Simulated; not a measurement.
MnV under strain

Level of theory: DFT PBEsol, scalar-relativistic, plane waves, PAW. (420 eV cutoff, 18×18×18 k-mesh, Gaussian smearing of 0.10 eV, no spin polarisation)

The relaxed crystal:

```xyz
2
Lattice="2.8370 0.0000 0.0000 0.0000 2.8370 0.0000 0.0000 0.0000 2.8370" Properties=species:S:1:pos:R:3 pbc="T T T"
Mn    0.0000    0.0000    0.0000
V     1.4185    1.4185    1.4185
```

Deformation: uniaxial strain along c, with the lengths of a and b and the atoms relaxed and the angles held, all within the symmetry that the strain leaves. Energies are extrapolated to zero smearing. Stress is positive in compression, on the Cartesian axes of the cell above. On this cell's mesh the reference holds a stress of up to 0.11 GPa.

```tsv
strain (%)	ΔE (meV/atom)	a (Å)	b (Å)	c (Å)	σxx (GPa)	σyy (GPa)	σzz (GPa)
-3.0	16.9	2.854	2.854	2.752	0.00	0.00	15.88
-2.0	7.4	2.848	2.848	2.780	0.00	0.00	10.37
-1.0	?	?	?	2.809	?	?	?
+0.0	0.0	2.837	2.837	2.837	-0.11	-0.11	-0.11
+1.0	1.8	2.831	2.831	2.865	0.00	0.00	-4.88
+2.0	7.0	2.826	2.826	2.894	0.00	0.00	-9.34
+3.0	?	?	?	2.922	?	?	?
```

(1) Fill in the row at -1.0 %.

(2) Fill in the row at +3.0 %.

## Answers

(1) ΔE 1.8 meV/atom; a 2.842 Å; b 2.842 Å; σxx 0.00 GPa; σyy 0.00 GPa; σzz 5.04 GPa.

(2) ΔE 15.2 meV/atom; a 2.821 Å; b 2.821 Å; σxx 0.00 GPa; σyy 0.00 GPa; σzz -13.42 GPa.

Cost: 7 runs of about 5.9 core-minutes in all, on Arm Neoverse V1 (shared hosts).